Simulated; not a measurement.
AlAs: Si on an Al site

The calculation used an electronic-structure code, DFT PBE, scalar-relativistic, plane waves, PAW. (420 eV cutoff, 2×2×2 k-mesh, shifted by half a step, Gaussian smearing of 0.01 eV, collinear spin in charge 0 alone)

Host crystal, relaxed:

```cif
data_structure
_symmetry_space_group_name_H-M 'P 1'
_symmetry_Int_Tables_number 1
_cell_length_a 4.0502
_cell_length_b 4.0502
_cell_length_c 4.0502
_cell_angle_alpha 60.000
_cell_angle_beta 60.000
_cell_angle_gamma 60.000
_cell_volume 46.98
loop_
_atom_site_label
_atom_site_type_symbol
_atom_site_fract_x
_atom_site_fract_y
_atom_site_fract_z
_atom_site_occupancy
Al1 Al 0.00000 0.00000 0.00000 1
As1 As 0.75000 0.75000 0.75000 1
```

Supercell of 32 atoms, rows in host cell vectors: 3 -1 -1; -1 3 -1; -1 -1 3. Atoms relax at the host's cell, keeping the symmetry that the supercell leaves at the site. The cell is small, so energies carry finite-size errors of tenths of an eV. The host's Kohn–Sham gap is 1.50 eV. Atoms are taken from and returned to the elements' standard states. Charged cells are corrected for image charges with the computed static dielectric tensor (mean 11.6) and aligned with the host's potential at far atoms (alignment terms reach 0.12 eV; the program doubts the alignment in some charges, where it is up to 0.12 eV). No band-filling term is added, and the Fermi level counts from the host's valence band top.

Defect: Si on an Al site at (0.000, 0.000, 0.000) of the host cell.

Q: What is the formation energy of the neutral defect?

A: 1.94 eV.

Q: Does the neutral defect carry a moment, and how do its surroundings relax?

A: It changes the cell's moment by 0.50 μB (a fraction, from partly filled bands). The nearest neighbours before are 4 As at 2.48 Å; after relaxation the atoms near the site are 4 As at 2.45 Å; the largest move is 0.03 Å.

Q: Charges +1, 0, -1 were computed. Which is stable where in the gap?

A: Among the charges computed the stable one is +1 at the valence band top and stays so across the gap. In charge -1 the extra carrier would gain by moving to a band edge of the host, so it isn't bound in the gap. In charge 0 the cell has partly filled bands: a level of the defect may be part filled, the carrier may sit in the host's bands, or levels may cross between the k points, so transitions that involve it are doubtful. Without the alignment that the program doubts, the level (+1/0) would lie at 1.50 eV, inside the gap, so these runs don't decide whether the defect changes charge there. Levels between neighbouring charges: (+1/0) 1.52 eV, (0/-1) 1.77 eV.

Time and hardware: 7 of the runs behind this took 1.4 s to 1.9 min of wall time each (median 16 s), on 1 to 4 threads of Arm Neoverse V1 (where recorded). For example: PBE single point, 13 s on 4 threads; PBE relaxation (3 runs), 33 s to 1.9 min each on 4 threads. Launch command of the longest: `dft run input.yaml --threads 4 --pin off --max-ram 6144MiB --backend cpu --events-out ev --progress --plain --runs-dir out`. Each time covers all that its run computed. Some machines were shared, and the program was a development build.
